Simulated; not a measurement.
## From barrier to diffusion: Ge in Zr

Theory: DFT PBE, scalar-relativistic, plane waves, PAW. Settings: 420 eV cutoff, 3×3×3 k-mesh, Gaussian smearing of 0.10 eV, no spin polarisation.

Host crystal, relaxed:

```
CELL_PARAMETERS angstrom
3.23448 0.00000 0.00000
-1.61724 2.80114 0.00000
0.00000 0.00000 5.16547
ATOMIC_POSITIONS crystal
Zr 0.33333 0.66667 0.25000
Zr 0.66667 0.33333 0.75000
```

In a supercell of 18 host sites, Ge trades places with a neighbouring Zr vacancy, moving 3.50 Å. Climbing-image nudged elastic band at fixed cell; the order of the saddle wasn't checked, and the small cell leaves errors of about a tenth of an eV.

```csv
image,path (Å),E − E(0) (eV)
0,0.00,0.000
1,0.61,0.430
2,1.22,1.095
3,1.84,1.364
4,2.45,1.095
5,3.06,0.430
6,3.67,0.000
```

Q: What are the barriers forward and back, and what attempt frequency does the shape suggest?

A: Forward 1.36 eV, back 1.36 eV, the ends being level. For a sinusoidal profile E_b sin²(πx/l), with the Ge atom alone moving, ν = (1/l)√(E_b/2m) = 2.7×10¹² s⁻¹, within an order of magnitude of the customary 10¹³ s⁻¹; a true prefactor needs the vibrations at the minimum and at the saddle.

Q: With ν = 10¹³ s⁻¹, how often does the exchange happen at 300, 600 and 1000 K once atom and vacancy are neighbours, taking the host as solid throughout? Does that give the diffusivity?

A: k = ν exp(−E_b/k_BT):
```csv
T (K),k (1/s),wait (s)
300,1.2×10⁻¹⁰,8.3×10⁹
600,35,0.029
1000,1.3×10⁶,7.5×10⁻⁷
```

No. The atom can jump only when a vacancy is beside it, so where vacancies are thermal the activation energy of diffusion adds the vacancy's formation energy less any binding to Ge; where doping, quenching or off-stoichiometry fixes their number, it doesn't. And repeated exchanges only swap the two back and forth: Ge gets on when the vacancy moves round it by other jumps, which the correlation factor counts. An error of 0.1 eV in the barrier changes k by a factor of 48 at 300 K and 3.2 at 1000 K.

Cost: 1 run of about 41 core-minutes, on Arm Neoverse V2 (shared hosts).